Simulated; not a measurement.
Ag:

```
CELL_PARAMETERS angstrom
2.93000 0.00000 0.00000
-1.46500 2.53745 0.00000
0.00000 0.00000 4.79000
ATOMIC_POSITIONS crystal
Ag 0.66667 0.33333 0.75000
Ag 0.33333 0.66667 0.25000
```

This isn't the form of Ag at room conditions, which is fcc.

Base run:

```yaml
Program: an electronic-structure code
Functional: PBEsol
Potentials_or_basis: all-electron LAPW, scalar-relativistic
Cutoff: 233 eV (chosen from the basis error)
Basis_error_allowed: 0.001 eV/atom
k_mesh: 10 × 10 × 6
Occupations: fermi-dirac, width 0.05 eV
Spin: no spin polarisation
```

Its results: pressure -6.1 GPa.

Problem. The run is repeated on the same cell with these changes: functional from PBEsol to r2SCAN. What comes out?

Solution. Pressure -2.4 GPa.

Of two timed runs behind this (inputs of 2 atoms), the shorter took 15 s of wall time and the longer 18 s, on one thread of Arm Neoverse V1. The hosts were shared, and the program was a development build.
